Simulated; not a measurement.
# GdPd3 (Pm-3m): a series of runs, part 2 of 3

Earlier steps stand in the parts before.

**3. Single point, PBE, collinear spin, ferromagnetic start**

Input file input.yaml:

```yaml
crystal:
  lattice:
    - [4.08, 0.0, 0.0]
    - [0.0, 4.08, 0.0]
    - [0.0, 0.0, 4.08]
  atoms:
    - { symbol: Gd, position: [0.0, 0.0, 0.0], spin: 7.0 }
    - { symbol: Pd, position: [0.5, 0.5, 0.0] }
    - { symbol: Pd, position: [0.5, 0.0, 0.5] }
    - { symbol: Pd, position: [0.0, 0.5, 0.5] }
hamiltonian:
  xc: pbe
  pseudopotentials: { kind: paw }
magnetization:
  spin_polarized: true
kpoints:
  mp_grid: { grid: [7, 7, 7] }
scf:
  occupations: { method: gaussian, width: 0.021 }
output:
  forces: true
  stress: true
  eigenvalues: true
  write_density: true
  write_potential: true
  elf: true
  volumetric_format: npy
```

Potentials or basis: built-in PAW.

The run is started by

```console
> dft run input.yaml --threads 2 --pin off --max-ram 5632MiB --backend cpu --events-out ev --progress --plain --runs-dir out
```

Output:

```text
Warning: RAYON_NUM_THREADS=2 ignored (pool sized by the plan → 2); use --threads N
Engine: dft, x86_64-unknown-linux-gnu
Pseudopotentials: kind: paw
Pseudopotential: Gd, paw, valence charge 18, recommended cutoff 420 eV (normal), Gd.paw
Pseudopotential: Pd, paw, valence charge 18, recommended cutoff 420 eV (normal), Pd.paw
Functional definition: PBE
  parameter kappa = 0.804
  parameter beta = 0.06672455060314922
  exchange = pbe_x(kappa = kappa, mu = beta*pi^2/3)
  correlation = pbe_c(beta = beta)
Crystal: 4 atoms, lattice volume = 67.917 Å³
Basis set: ecut = 420 eV, 1357 PW (Γ), exchange–correlation on 60×60×60 points (8 copies of the dense FFT grid, shifted against one another)
Bands: 48, of which v1, the nominal top of the filled ones, is band 36 counted from 1 (35 counted from 0)
Symmetry: 48 space group operations
Space group: Pm-3m (ITA 221), of the structure as read, at distance tolerance 4.1e-5 Å
Magnetic group: BNS 221.92 (UNI 1594), of the structure as read, at distance tolerance 4.1e-5 Å
k-points: 20 of 343
Non-local potential: Gd, projectors of the file, l = 0: 3, l = 1: 2, l = 2: 2, l = 3: 3
Non-local potential: Pd, projectors of the file, l = 0: 2, l = 1: 2, l = 2: 2, l = 3: 1
PAW form: soft (Blöchl's): semilocal exchange-correlation on the pseudo side does not see the compensation charge
PAW one-centre angular grid: Gd, 590 points (default); XC on 64 Gauss nodes
PAW one-centre angular grid: Pd, 590 points (default); XC on 64 Gauss nodes
Initial density: superposition of atomic densities (chi_scale 0.1, normalization cell, long waves kept (reshape's long-wave potential 0.00 eV rms))
Starting moments: Σ|m| = 7 μB on 1 of 4 sites
Initial wavefunctions: pseudopotential atomic-orbital guess
Functional: x = pbe(κ = 0.804, μ = 0.2195149727645171), c = pbe(β = 0.06672455060314922)
SCF iter   1: F=—  HF=-30271.054058 eV  |F-HF|=—  |Δ(HF+E_count)|=         —  Δρ=1.72e-1 (↑1.72e-1 ↓1.70e-1)  dr2=1.34e2  dr2_m=2.06e-2  M=7.080 μB ∫|m|=7.143 μB  β_m=0.30  ethr=3.10e-3  ⟨swp⟩=5.9  Hψ=6542  notcnv=0
Mixer restart at iter 1: flushing history
preconditioner: auto → Kerker (q_TF=auto, 2.755 Å⁻¹)  [metal: Δε(μ)=0.020 eV  Ē_g=8.567 eV  σ=0.021 eV  W_gap=0.47  n_scr=26 (ndim 8)  ℏωp=30.6 eV  f_vac=0.000  D(μ)=2.94/eV (n_scr^D=26)]
spin=Collinear: Kerker preconditioning applied to the charge; magnetization (m = ρ↑ − ρ↓) channel mixes plain (no charge-response kernel on spin).
SCF iter   2: F=—  HF=-30255.264767 eV  |F-HF|=—  |Δ(HF+E_count)|=    1.58e1  Δρ=4.82e-2 (↑4.45e-2 ↓4.82e-2)  dr2=1.00e1  dr2_m=3.26e-2  M=7.036 μB ∫|m|=7.036 μB  β_m=0.35  ethr=3.10e-3  ⟨swp⟩=3.7  Hψ=4460  notcnv=0  defer=118
SCF iter   3: F=—  HF=-30253.783811 eV  |F-HF|=—  |Δ(HF+E_count)|=    1.48e0  Δρ=2.02e-2 (↑1.85e-2 ↓2.02e-2)  dr2=8.03e-1  dr2_m=4.91e-2  M=7.003 μB ∫|m|=7.004 μB  β_m=0.45  ethr=3.10e-3  ⟨swp⟩=2.3  Hψ=3365  notcnv=0  defer=124
SCF iter   4: F=—  HF=-30253.825086 eV  |F-HF|=—  |Δ(HF+E_count)|=   4.13e-2  Δρ=1.30e-2 (↑8.48e-3 ↓1.30e-2)  dr2=1.72e-1  dr2_m=2.87e-2  M=6.992 μB ∫|m|=7.000 μB  β_m=0.64  ethr=1.12e-3  ⟨swp⟩=2.2  Hψ=2839  notcnv=0  defer=121
SCF iter   5: F=—  HF=-30254.049777 eV  |F-HF|=—  |Δ(HF+E_count)|=   2.25e-1  Δρ=7.71e-3 (↑1.84e-3 ↓7.71e-3)  dr2=6.25e-2  dr2_m=8.33e-3  M=7.051 μB ∫|m|=7.051 μB  β_m=0.82  ethr=2.39e-4  ⟨swp⟩=2.8  Hψ=3811  notcnv=0  defer=122
SCF iter   6: F=—  HF=-30254.083957 eV  |F-HF|=—  |Δ(HF+E_count)|=   3.42e-2  Δρ=1.87e-3 (↑1.26e-3 ↓1.87e-3)  dr2=7.16e-3  dr2_m=5.98e-4  M=7.055 μB ∫|m|=7.069 μB  β_m=0.81  ethr=8.68e-5  ⟨swp⟩=2.9  Hψ=3395  notcnv=0  defer=122
SCF iter   7: F=—  HF=-30254.084602 eV  |F-HF|=—  |Δ(HF+E_count)|=   6.45e-4  Δρ=6.85e-4 (↑4.61e-4 ↓6.85e-4)  dr2=1.82e-3  dr2_m=2.81e-5  M=7.055 μB ∫|m|=7.065 μB  β_m=0.90  ethr=9.95e-6  ⟨swp⟩=2.0  Hψ=3018  notcnv=0  defer=121
SCF iter   8: F=—  HF=-30254.084266 eV  |F-HF|=—  |Δ(HF+E_count)|=   3.36e-4  Δρ=2.41e-4 (↑2.41e-4 ↓2.02e-4)  dr2=1.69e-4  dr2_m=1.55e-6  M=7.055 μB ∫|m|=7.065 μB  β_m=0.95  ethr=2.52e-6  ⟨swp⟩=2.0  Hψ=2897  notcnv=0  defer=121
SCF iter   9: F=—  HF=-30254.084216 eV  |F-HF|=—  |Δ(HF+E_count)|=   5.06e-5  Δρ=5.42e-5 (↑4.87e-5 ↓5.42e-5)  dr2=8.67e-6  dr2_m=1.95e-7  M=7.055 μB ∫|m|=7.064 μB  β_m=0.98  ethr=2.35e-7  ⟨swp⟩=2.4  Hψ=2704  notcnv=0  defer=121
SCF iter  10: F=—  HF=-30254.084212 eV  |F-HF|=—  |Δ(HF+E_count)|=   3.07e-6  Δρ=1.44e-5 (↑1.21e-5 ↓1.44e-5)  dr2=4.95e-7  dr2_m=2.44e-8  M=7.055 μB ∫|m|=7.065 μB  β_m=0.99  ethr=1.20e-8  ⟨swp⟩=2.0  Hψ=2900  notcnv=0  defer=121
SCF iter  11: F=—  HF=-30254.084213 eV  |F-HF|=—  |Δ(HF+E_count)|=   6.17e-8  Δρ=7.85e-6 (↑7.85e-6 ↓6.95e-6)  dr2=1.28e-7  dr2_m=2.28e-9  M=7.055 μB ∫|m|=7.064 μB  β_m=0.89  ethr=6.87e-10  ⟨swp⟩=2.0  Hψ=3141  notcnv=0  defer=121
SCF iter  12: F=-30254.084213 eV  HF=-30254.084213 eV  |F-HF|=1.57e-8  |Δ(HF+E_count)|=   6.26e-9  Δρ=4.21e-6 (↑1.33e-6 ↓4.21e-6)  dr2=2.49e-8  dr2_m=2.50e-9  M=7.055 μB ∫|m|=7.064 μB  ethr=1.39e-10  ⟨swp⟩=13.6  Hψ=13598  notcnv=0
SCF 1 converged in 12 iterations: F = -30254.084213 eV  dr2 = 2.49e-8
SCF converged after 12 iterations
Magnetization: 7.0554 μB (39.5277 up, 32.4723 down)
Absolute magnetization: 7.0671 μB (∫|ρ↑−ρ↓|, with the PAW one-centre terms)
Spin contamination: 0.0147 ħ² per cell (⟨S²⟩ above its minimum at these occupations)
Per-site moments (μB) at R_I (Å): [(6.925616704235635, 1.1900607127369596), (0.008558691285050752, 1.1900607127369596), (0.008558691285050657, 1.1900607127369596), (0.00855869128505097, 1.1900607127369596)]
Free energy (F): -30254.084213 eV
Harris-Foulkes:  -30254.084213 eV  (|F-HF|=1.57e-8)
Internal energy: -30254.083547 eV  (E = F + TS)
E sigma→0 (E₀):  -30254.083880 eV
Entropy (-TS):   -0.000666 eV (-0.166 meV/atom)
Fermi energy:    18.977772 eV
--- Per-component energies (eV) ---
  E_band       = -354.951414
  E_kinetic    = 1956.147481
  E_local      = -7176.470772  (includes V_loc(G=0)·N_el)
  E_nonlocal   = 940.109968
  E_hartree    = 2957.832609
  E_xc         = -743.787360
  E_vxc        = -893.768532  (∫ρ·V_xc dr)
  E_paw        = -17702.324922  (= ΣΔE_a)
  E_vpaw       = -1096.637605  (= ΣTr[D̂ρ^β])
  E_aug_tail   = 0.000555  (compensation charges beyond the density's cutoff)
  E_ewald      = -10485.591104
  E_smearing   = -0.000666  (= −TS)
  E_closure    = 0.000000  (closes the sum)
  Σ components = -30254.084213   (vs F -30254.084213, Δ=0.00e0)
--- Forces (eV/Å), atoms counted from 1 ---
  atom   1  Gd    -0.00000000     0.00000000     0.00000000
  atom   2  Pd     0.00000000    -0.00000000    -0.00000000
  atom   3  Pd     0.00000000    -0.00000000     0.00000000
  atom   4  Pd     0.00000000    -0.00000000     0.00000000
  max |Σ_I F_I| component: 1.37e-28 eV/Å
--- Stress (GPa, compression-positive) ---
        6.813863       0.000000       0.000000
        0.000000       6.813863       0.000000
       -0.000000       0.000000       6.813863
  P = ⅓ Tr σ = 6.8139 GPa (68.139 kbar)
--- Band table (eV; the first three rows and the last of 40) ---
  k-point 0 ↑: bands = ["-65.0573", "-65.0285", "-65.0285", "-30.8867", "-30.8867", "-30.8867", "-30.8263", "-30.8263", "-30.8263", "-30.6467", "-30.6467", "-30.6467", "-25.2250", "-2.6979", "-2.6979", "-2.6979", "12.5647", "13.9540", "13.9540", "14.3838", "14.4672", "14.4672", "14.4672", "15.2713", "15.2713", "15.2713", "15.2833", "15.2833", "15.2833", "15.2926", "16.5353", "16.5353", "16.5353", "17.8362", "17.8362", "18.3481", "18.8121", "18.8121", "18.8121", "22.4856", "22.4856", "22.7494", "22.7494", "22.7494", "25.0292", "25.0292", "25.0292", "29.7756"]
  k-point 1 ↑: bands = ["-65.0560", "-65.0298", "-65.0285", "-30.8827", "-30.8827", "-30.8819", "-30.8276", "-30.8276", "-30.8266", "-30.6529", "-30.6494", "-30.6494", "-25.2225", "-2.7337", "-2.7017", "-2.7017", "12.8273", "14.0955", "14.1111", "14.5035", "14.5275", "14.6019", "14.6019", "15.2575", "15.2575", "15.2650", "15.2928", "15.2928", "15.3012", "15.3075", "16.4397", "16.6387", "16.6387", "17.7208", "17.8632", "18.2234", "18.4398", "18.4398", "18.8125", "21.0841", "22.3390", "22.4684", "22.4684", "23.3961", "24.9658", "25.3610", "25.3610", "28.7230"]
  k-point 2 ↑: bands = ["-65.0526", "-65.0332", "-65.0285", "-30.8724", "-30.8724", "-30.8703", "-30.8317", "-30.8317", "-30.8274", "-30.6678", "-30.6556", "-30.6556", "-25.2171", "-2.8126", "-2.7100", "-2.7100", "13.5427", "14.4196", "14.5292", "14.6764", "14.7902", "14.9466", "14.9466", "15.2328", "15.2328", "15.2478", "15.3640", "15.3640", "15.3702", "15.3815", "16.1822", "16.8690", "16.8690", "17.4342", "17.6448", "17.6448", "17.8236", "17.9745", "18.8134", "19.2861", "21.7147", "21.7147", "21.9911", "23.4782", "24.8334", "26.4368", "26.4368", "27.6526"]
  k-point 19 ↓: bands = ["-65.0359", "-65.0344", "-65.0344", "-30.9089", "-30.9075", "-30.9075", "-30.8126", "-30.7690", "-30.7690", "-30.7680", "-30.6113", "-30.6113", "-22.1630", "-0.6458", "-0.6343", "-0.6343", "14.3261", "14.3933", "14.3933", "14.7707", "15.9960", "15.9960", "16.1311", "16.6235", "16.7622", "16.7622", "16.8959", "16.8959", "18.2068", "18.2068", "18.4941", "18.7449", "20.2616", "20.3693", "20.3693", "20.4679", "20.4847", "20.4847", "20.6852", "21.1815", "21.4862", "21.4862", "21.8993", "21.8993", "22.7465", "25.8425", "25.8425", "29.7903"]
```

v_z.tsv:

```text
# z_ang	v_es[eV]	v_tot_up[eV]	v_tot_dn[eV]
# format = dft-planar-average/11
# xc	pbe
# density_cutoff_ev	1680
# datasets	Gd=:simpson_from_first_knot:soft	Pd=:simpson_from_first_knot:soft
# lattice	4.080000000	0.000000000	0.000000000
# lattice	0.000000000	4.080000000	0.000000000
# lattice	0.000000000	0.000000000	4.080000000
# sites	4
# site	64	0.000000000	0.000000000	0.000000000
# site	46	2.040000000	2.040000000	0.000000000
# site	46	2.040000000	0.000000000	2.040000000
# site	46	0.000000000	2.040000000	2.040000000
0.000000	3.275917e0	-1.115610e1	-1.092299e1
0.136000	3.794384e0	-1.050885e1	-1.027641e1
0.272000	5.235394e0	-8.683037e0	-8.453106e0
0.408000	7.332271e0	-5.972368e0	-5.747680e0
0.544000	9.821083e0	-2.710138e0	-2.494954e0
0.680000	1.246785e1	7.627918e-1	9.597431e-1
[... 22 lines left out ...]
3.808000	5.235394e0	-8.683037e0	-8.453106e0
3.944000	3.794384e0	-1.050885e1	-1.027641e1
```

Wall time 6.8 s (2 threads of Intel Xeon Platinum 8375C at 2.90GHz (Ice Lake), shared host); peak memory 0.55 GiB.

What came out:

| Item | Value |
| --- | --- |
| Free energy | -30254.0842 eV |
| Pressure | 6.8 GPa |
| Band gap on the k mesh | none (metal or under the smearing width) |
| Net moment | 7.06 μB per cell |
| Absolute moment | 7.07 μB per cell |
| Site moments | Gd +6.93; Pd +0.01 μB |

Caveat: spin-orbit coupling is left out, which moves the levels of the heavy elements; without U or exact exchange the f levels are misplaced, which can shift volumes.

**4. Single point, PBE, collinear spin, ferromagnetic start**

input.yaml: that of step 3 with these lines changed.

```diff
@@ -18,3 +18,3 @@
 scf:
-  occupations: { method: gaussian, width: 0.021 }
+  occupations: { method: gaussian, width: 0.022 }
 output:
@@ -23,5 +23 @@
   eigenvalues: true
-  write_density: true
-  write_potential: true
-  elf: true
-  volumetric_format: npy
```

Potentials or basis: built-in PAW.

The run is started by

```console
> dft run input.yaml --threads 2 --pin off --max-ram 5632MiB --backend cpu --events-out ev --progress --plain --runs-dir out
```

Output:

```text
[... 82 lines left out ...]
  k-point 1 ↑: bands = ["-65.0560", "-65.0298", "-65.0285", "-30.8827", "-30.8827", "-30.8819", "-30.8276", "-30.8276", "-30.8266", "-30.6529", "-30.6494", "-30.6494", "-25.2225", "-2.7336", "-2.7016", "-2.7016", "12.8273", "14.0955", "14.1111", "14.5035", "14.5275", "14.6019", "14.6019", "15.2575", "15.2575", "15.2650", "15.2928", "15.2928", "15.3013", "15.3075", "16.4397", "16.6387", "16.6387", "17.7208", "17.8632", "18.2234", "18.4398", "18.4398", "18.8125", "21.0841", "22.3390", "22.4684", "22.4684", "23.3961", "24.9659", "25.3610", "25.3610", "28.7230"]
  k-point 2 ↑: bands = ["-65.0526", "-65.0332", "-65.0285", "-30.8724", "-30.8724", "-30.8703", "-30.8317", "-30.8317", "-30.8274", "-30.6678", "-30.6556", "-30.6556", "-25.2170", "-2.8126", "-2.7099", "-2.7099", "13.5427", "14.4196", "14.5292", "14.6764", "14.7902", "14.9466", "14.9466", "15.2329", "15.2329", "15.2479", "15.3641", "15.3641", "15.3702", "15.3815", "16.1822", "16.8690", "16.8690", "17.4342", "17.6447", "17.6447", "17.8236", "17.9745", "18.8133", "19.2861", "21.7147", "21.7147", "21.9912", "23.4782", "24.8334", "26.4368", "26.4368", "27.6526"]
  k-point 19 ↓: bands = ["-65.0359", "-65.0344", "-65.0344", "-30.9089", "-30.9075", "-30.9075", "-30.8127", "-30.7690", "-30.7690", "-30.7680", "-30.6114", "-30.6114", "-22.1629", "-0.6457", "-0.6342", "-0.6342", "14.3261", "14.3932", "14.3932", "14.7708", "15.9960", "15.9960", "16.1311", "16.6235", "16.7622", "16.7622", "16.8959", "16.8959", "18.2068", "18.2068", "18.4940", "18.7447", "20.2616", "20.3693", "20.3693", "20.4680", "20.4847", "20.4847", "20.6853", "21.1815", "21.4862", "21.4862", "21.8994", "21.8994", "22.7465", "25.8426", "25.8426", "29.7903"]
```

Wall time 5.8 s (2 threads of Intel Xeon Platinum 8375C at 2.90GHz (Ice Lake), shared host); peak memory 0.54 GiB.

Results:

```
Free energy            : -30254.0842 eV
Pressure               : 6.8 GPa
Band gap on the k mesh : none (metal or under the smearing width)
Net moment             : 7.06 μB per cell
Absolute moment        : 7.07 μB per cell
Site moments           : Gd +6.93; Pd +0.01 μB
```

Levels at points of the mesh, in eV from the Fermi level:
Spin up:
| k point | band 36 | band 37 | band 38 | band 39 | band 40 | band 41 | band 42 | band 43 |
| --- | --- | --- | --- | --- | --- | --- | --- | --- |
| (0.00, 0.00, 0.00) | -0.63 | -0.17 | -0.17 | -0.17 | 3.51 | 3.51 | 3.77 | 3.77 |
Spin down:
```csv
k point,band 28,band 29,band 30,band 31,band 32,band 33,band 34,band 35,band 36,band 37
"(0.00, 0.00, 0.00)",-1.12,-0.63,-0.16,-0.16,-0.16,1.37,1.37,1.37,1.40,1.40
```

Caveat: spin-orbit coupling is left out, which moves the levels of the heavy elements; without U or exact exchange the f levels are misplaced, which can shift volumes. The state reached can hang on the start; a lower one may exist.

(Continued in part 3 of 3.)
